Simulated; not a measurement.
Crystal: Bi2Te2Se.

```
Bi Te Se
1.0
     2.16097    1.24764   10.58557
    -2.16097    1.24764   10.58557
     0.00000   -2.49527   10.58557
Bi Te Se
2 2 1
Direct
  0.39172 0.39172 0.39172
  0.60828 0.60828 0.60828
  0.78040 0.78040 0.78040
  0.21960 0.21960 0.21960
  0.00000 0.00000 0.00000
```

The cell is a database's computed one.

Base run:

```yaml
Program: an electronic-structure code
Functional: LDA
Potentials_or_basis: all-electron LAPW, scalar-relativistic
Cutoff: 191 eV
Density_cutoff: 762 eV
Basis_error_allowed: 0.002 eV/atom
k_mesh: 7 × 7 × 7
Occupations: fermi-dirac, width 0.05 eV
Spin: no spin polarisation
```

Its results: band gap on the k mesh 0.37 eV, direct; pressure -2.6 GPa; largest force 0.135 eV/Å.

Q: After a change of settings the same cell gave: band gap on the k mesh 0.52 eV, direct; pressure 4.0 GPa; largest force 0.346 eV/Å. Which change was it?
A. functional from LDA to BLYP
B. functional from LDA to r2SCAN
C. functional from LDA to PBEsol
D. functional from LDA to PBEsol; basis error allowed from 0.002 eV/atom to 0.001 eV/atom

A: A.

BLYP binds less tightly than LDA, so the same cell stands under more pressure.

Caveats: spin-orbit coupling is left out, which as a rule narrows the gap of such compounds by several tenths of an eV.

Not every run made on this cell is shown here.

Wall times with 5 atoms in the input: LDA band structure, 12 s; BLYP band structure, 12 s; PBEsol band structure, 12 s; r2SCAN band structure, 14 s; PBEsol single point, 50 s. They ran on 4 threads of AMD EPYC 7R43 (Zen 3) or AMD EPYC 9R45 (Zen 5). The times give a sense of scale, and aren't a controlled comparison. The hosts were shared with other jobs. The program was a development build.
